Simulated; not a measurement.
Runs of the program on TiZn. The structure is cubic, space group Pm-3m (No. 221). Conventional cell: a = 3.124 Å, b = 3.124 Å, c = 3.124 Å, α = 90.00°, β = 90.00°, γ = 90.00°. Around Zn (site symmetry m-3m) lie 8 Ti at 2.71 Å. Ti (site symmetry m-3m) is surrounded by 8 Zn at 2.71 Å. The cell comes from a database or a generator and needn't be the stable form of this composition.

```tsv
level	U	gap on the mesh (eV)	pressure (GPa)	relaxed volume (Å³/atom)
r2SCAN+U	Ti d U = 5 eV	none	0.0	16.91
r2SCAN+U	Ti d U = 4 eV	none	0.0	16.18
r2SCAN+U	Ti d U = 3 eV	none	0.0	15.78
r2SCAN+U	Ti d U = 6 eV	none	0.0	(b)
r2SCAN	-	-	0.0	(a)
r2SCAN+U	Ti d U = 2 eV	none	0.0	15.50
r2SCAN+U	Ti d U = 8 eV	none	0.0	18.59
```

Alike in all rows: task relaxation of cell and atoms; potentials or basis all-electron LAPW, scalar-relativistic; no spin polarisation; cell relaxed; k mesh 9 × 9 × 9; smearing fermi-dirac 0.05 eV; basis error allowed 0.001 eV/atom.

Question: Fill in the values left out.

Answer: (a) 15.20; (b) 17.55.

Caveats: U is the effective U less J, on atomic orbitals that reach past the spheres (some runs); U without spin polarisation on a metal has little footing (some runs); the U is typed as a test and isn't derived for this compound (some runs); the volume moved by over 15 % (some runs).

A gap of «none» marks a metal or a gap under the smearing width.

Wall times with 2 atoms in the input: r2SCAN cell relaxation, 22 s; r2SCAN+U cell relaxation (6 runs), 33 to 57 s each. They ran on one thread of Arm Neoverse V2. Launch command: `dft run input.yaml --threads 1 --pin off --max-ram 3072MiB --backend cpu --events-out ev --progress --plain --runs-dir out`. This isn't a like-for-like benchmark. The hosts were shared, so the times are rough. The program was a development build.
